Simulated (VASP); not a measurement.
Wanted: the native input for a VASP 6.6.1 run.

- Task: single point
- Functional: PBE
- Potentials or basis: VASP PAW PBE potentials, release 64 (W_sv)
- Cutoff: 520 eV
- k mesh: 18 × 18 × 18
- Occupations: gaussian, width 0.1 eV
- Spin: collinear spin, ferromagnetic start
- Starting moments: [1] μB
- Further INCAR settings: ALGO = Normal; EDIFF = 1e-07

The structure of W lies in POSCAR:

```
W                                       
1.0
   -1.5433746629      1.5433746629      1.5433746629
    1.5433746629     -1.5433746629      1.5433746629
    1.5433746629      1.5433746629     -1.5433746629
  W             
     1
Direct
     0.0000000000000000    0.0000000000000000    0.0000000000000000
```

The cell isn't the ideal one: a relaxed cell with its volume scaled by 0.91.

The input as run:

INCAR

```
SYSTEM = W
PREC = Accurate ; ENCUT = 520
EDIFF = 1E-7 ; ISMEAR = 0
SIGMA = 0.1 ; LREAL = .False.
LASPH = .True. ; NELM = 100
ALGO = Normal ; ISIF = 2
LWAVE = .False. ; LCHARG = .False.
ISPIN = 2 ; MAGMOM = 1
LORBIT = 11 ; LMAXMIX = 4
GGA = PE
```

KPOINTS

```
Automatic mesh
0
Gamma
  18 18 18
  0 0 0
```

Potentials or basis: VASP PAW PBE potentials, release 64 (W_sv).

Run with:

```sh
$ cat potpaw_PBE.64/W_sv/POTCAR > POTCAR
$ mpirun -np 1 vasp_std > vasp.out
```

Results of the run:

The pressure is 35.3 GPa. The band gap on the k mesh is none (metal or under the smearing width), the net moment is 0.00 μB per cell and the valence electrons inside the program's atomic spheres are W 12.29.

Caveat: the pressure on the cell as given is tens of GPa.

It took 43 s on 1 thread of AMD EPYC 7R13 Processor (Zen 3) (shared host), peak memory 0.14 GiB.
